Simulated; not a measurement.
# How much do the gradients of Sr₃MgTa₂O₉ depend on the method?

Cell: a Materials Project structure (computed, not necessarily an observed phase), atoms as given.

Space group P-3m1 (No. 164); a = 5.7203, c = 7.0327 Å, γ = 120.00°.

```csv
site,Wyckoff,site symmetry,x,y,z
Sr1,1a,-3m.,0.0000,0.0000,0.0000
Sr2,2d,3m.,0.6667,0.3333,0.3263
Mg,1b,-3m.,0.0000,0.0000,0.5000
Ta,2d,3m.,0.6667,0.3333,0.8189
O7,3e,.2/m.,0.5000,0.0000,0.0000
O10,6i,.m.,0.8315,0.6630,0.6729
```

One atom of each set is listed.

First run. The numbers come from a DFT calculation (PBE, plane waves and PAW, scalar-relativistic, 420 eV cutoff, Γ-centred 5×5×4 k-points, Fermi–Dirac smearing 0.02 eV).

```tsv
site	V_zz (10²¹ V/m²)	η
Sr1	-1.13	0.00
Sr2	0.74	0.00
Mg	-0.17	0.00
Ta	4.63	0.00
O7	1.75	0.10
O10	-1.01	0.11
```

Second run. The same atoms and settings, except that spin–orbit coupling is included (fully relativistic PAW files).

**Question.** Given the first result, estimate the second.

**Answer.** 

```json
{"site": "Sr1", "V_zz": "-1.13", "η": "0.00", "change of V_zz": "0.00"}
{"site": "Sr2", "V_zz": "0.74", "η": "0.00", "change of V_zz": "0.00"}
{"site": "Mg", "V_zz": "-0.17", "η": "0.00", "change of V_zz": "0.00"}
{"site": "Ta", "V_zz": "4.73", "η": "0.00", "change of V_zz": "+0.10"}
{"site": "O7", "V_zz": "1.81", "η": "0.10", "change of V_zz": "+0.06"}
{"site": "O10", "V_zz": "-0.98", "η": "0.12", "change of V_zz": "+0.03"}
```

The largest change of V_zz is on Ta, from 4.63 to 4.73. In per cent, |V_zz| changes by 0 on Sr, +2 on Ta, -4 to +4 on O (all sites that start above 0.5).

The largest force is 0.3 eV/Å, so the atoms aren't at the calculated equilibrium and relaxing them would move these values. With these PAW files V_zz is typically within 2 to 3 % of all-electron values, but misses above 10 % occur on Ta.

Of two timed runs behind this (inputs of 15 atoms), the shorter needed 18 s of wall time and the longer 2 min, on one thread of Intel Xeon Platinum 8488C (Sapphire Rapids). Launch command: `dft run input.yaml --threads 1 --pin off --max-ram 2560MiB --backend cpu --events-out ev --progress --plain --runs-dir out`. The hosts were shared, so the times are rough. The program was a development build.
